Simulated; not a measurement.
**NiH: a single-point run**

Aim: a sound single-point run of NiH. The structure is shown as the input types it.

Computed with an electronic-structure code (DFT, LDA, PAW with the program's default frozen-core files, scalar-relativistic, unless a step's input says otherwise).

### Step 1. The structure to begin with

Symmetry: I4mm, No. 107, tetragonal system. Conventional cell: a = 2.600 Å, b = 2.600 Å, c = 3.677 Å, α = 90.00°, β = 90.00°, γ = 90.00°. Around Ni (site symmetry 4mm) lie 6 H at 1.79 to 1.89 Å. Around H (site symmetry 4mm) lie 6 Ni at 1.79 to 1.89 Å.

As a file:

```xyz
2
Lattice="0.0000 1.8387 1.8387 1.8387 0.0000 1.8387 1.8387 1.8387 0.0000" Properties=species:S:1:pos:R:3 pbc="T T T"
Ni    0.0500    0.0000    0.0000
H     1.8387    1.8387    1.8387
```

### Step 2. Running it

Input file input.yaml:

```yaml
crystal:
  lattice:
    - [0.0, 1.8386712457, 1.8386712457]
    - [1.8386712457, 0.0, 1.8386712457]
    - [1.8386712457, 1.8386712457, 0.0]
  atoms:
    - { symbol: Ni, position: [-0.0135967754, 0.0135967754, 0.0135967754], spin: 2.0 }
    - { symbol: H, position: [0.5, 0.5, 0.5] }
kpoints:
  mp_grid: { grid: [15, 15, 15] }
scf:
  occupations: { method: fermi_dirac, width: 0.05 }
  max_iter: 100
hamiltonian:
  xc: lda
  pseudopotentials: { kind: paw }
output:
  forces: true
  stress: true
  eigenvalues: true
  efg: { contact_densities: true }
```

The run is started by

```sh
> dft run input.yaml --threads 1 --pin off --max-ram 2048MiB --backend cpu --events-out ev --progress --plain --runs-dir out
```

The log of the run:

```text
Error: inconsistent input (magnetization.spin_polarized): false but per-atom `spin:`, `per_species`, `initial_magnetization`, `magnetic_field`, or `spin_locking` is set
```

Run time: 0.02 s. Hardware: 1 thread of Arm Neoverse V1, shared host; peak memory 0.031 GiB.

### Step 3. Diagnosis

The run ended at the input check. Its message: «inconsistent input (magnetization.spin_polarized): false but per-atom `spin:`, `per_species`, `initial_magnetization`, `magnetic_field`, or `spin_locking` is set»

Moments need two spin channels, and the input asks for one.

Remedy: make the spin settings agree.

### Step 4. Second try

Besides the cure, the input differs in scf.max_iter.

input.yaml, as its differences from that of step 2:

```diff
@@ -6,3 +6,3 @@
   atoms:
-    - { symbol: Ni, position: [-0.0135967754, 0.0135967754, 0.0135967754], spin: 2.0 }
+    - { symbol: Ni, position: [-0.0135967754, 0.0135967754, 0.0135967754] }
     - { symbol: H, position: [0.5, 0.5, 0.5] }
@@ -12,3 +12,2 @@
   occupations: { method: fermi_dirac, width: 0.05 }
-  max_iter: 100
 hamiltonian:
```

The run is started by

```sh
> dft run input.yaml --threads 1 --pin off --max-ram 2048MiB --backend cpu --events-out ev --progress --plain --runs-dir out
```

Excerpt of the output:

```text
[...]
Basis set: ecut = 420 eV, 259 PW (Γ)
[...]
k-points: 288 of 3375 (time reversal used)
[...]
SCF iter   1: F=—  HF=-5789.290216 eV  |F-HF|=—  |Δ(HF+E_count)|=         —  Δρ=1.77e-2  dr2=1.57e-2  ethr=1.77e-3  ⟨swp⟩=5.6  Hψ=20285  notcnv=0
preconditioner: auto → none  [metal: Δε(μ)=0.001 eV  Ē_g=14.402 eV  σ=0.050 eV  W_gap=0.01  n_scr=0 (ndim 8)  ℏωp=34.9 eV  f_vac=0.000  D(μ)=0.84/eV (n_scr^D=14)]
SCF iter   2: F=—  HF=-5789.284761 eV  |F-HF|=—  |Δ(HF+E_count)|=   5.46e-3  Δρ=4.92e-3  dr2=2.01e-3  ethr=8.28e-5  ⟨swp⟩=2.8  Hψ=9008  notcnv=0  defer=50
[...]
SCF iter   5: F=—  HF=-5789.284134 eV  |F-HF|=—  |Δ(HF+E_count)|=   2.72e-6  Δρ=2.05e-5  dr2=1.97e-8  ethr=2.13e-9  ⟨swp⟩=2.1  Hψ=6753  notcnv=0  defer=50
SCF iter   6: F=-5789.284134 eV  HF=-5789.284134 eV  |F-HF|=1.51e-10  |Δ(HF+E_count)|=   3.38e-9  Δρ=1.62e-6  dr2=9.70e-11  ethr=1.04e-10  ⟨swp⟩=3.4  Hψ=14854  notcnv=0
[...]
SCF converged after 6 iterations
Free energy (F): -5789.284134 eV
[...]
E sigma→0 (E₀):  -5789.280656 eV
[...]
Fermi energy:    17.047984 eV
[...]
  P = ⅓ Tr σ = -7.5642 GPa (-75.642 kbar)
[...]
```

Run time: 5.8 s. Hardware: 1 thread of Arm Neoverse V1, shared host; peak memory 0.43 GiB.

### Step 5. Outcome

| quantity | value |
| --- | --- |
| first try | refused |
| cause | moments without spin polarisation |
| second try | converged, 6 SCF cycles |
| energy (zero set by the potentials) | -5789.2841 eV |
| pressure | -7.56 GPa |
| gap on the mesh | none (metal on this mesh) |
| largest force | 0.058 eV/Å |

In words: The mended input goes through in 6 SCF cycles. The largest force in the second run is 0.058 eV/Å, so the atoms are not at their relaxed places. The reference leaves spin out although Ni can carry a moment, so its state need not be the lowest.
